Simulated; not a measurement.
## KBH₄: gradients before and after relaxing the atoms

Start: a COD entry, taken as it stands.

Space group P4_2/nmc:1 (No. 137); a = 4.6836, c = 6.5707 Å.

| site | Wyckoff | site symmetry | x | y | z |
| --- | --- | --- | --- | --- | --- |
| K | 2a | -4m2 | 0.0000 | 0.0000 | 0.0000 |
| B | 2b | -4m2 | 0.0000 | 0.0000 | 0.5000 |
| H | 8g | .m. | 0.5000 | 0.2900 | 0.8940 |

One atom of each set is listed.

All values are calculated (DFT, PBE, plane waves and PAW, scalar-relativistic, 420 eV cutoff, Γ-centred 6×6×4 k-points, Fermi–Dirac smearing 0.02 eV), not measured.

The largest force at the start is 0.49 eV/Å. Relaxing the ions at fixed cell moves them by 0.023 Å at most (atom 11, H) and 0.019 Å rms.

```
site  moved (Å)   first shell before    first shell after  V_zz before (10²¹ V/m²)  η before
   K      0.000  12 H at 2.77–2.80 Å  12 H at 2.77–2.79 Å                    -0.15      0.00
   H      0.023        1 B at 1.21 Å        1 B at 1.23 Å                     1.97      0.00
```

Q: How do the gradients change?

A: 

```tsv
site	V_zz after	η after	change of V_zz
K	-0.16	0.00	-0.01
H	1.75	0.00	-0.22
```

The largest change of V_zz is on H, from 1.97 to 1.75. In per cent, |V_zz| changes by -11 on H (all sites that start above 0.5). Sites with |V_zz| of 0.02 or less aren't listed. The bond to hydrogen gets longer (H–B from 1.21 to 1.23 Å), and the gradient at hydrogen falls steeply with it.

The lattice is static: at room temperature BH₄ may turn and average the couplings of its hydrogen.

Of two timed runs behind this (inputs of 12 atoms), the shorter took 6.9 s of wall time and the longer 15 s, on one thread of Intel Xeon Platinum 8375C (Ice Lake). Launch command: `dft run input.yaml --threads 1 --pin off --max-ram 2560MiB --backend cpu --events-out ev --progress --plain --runs-dir out`. The hosts were shared, and the program was a development build.
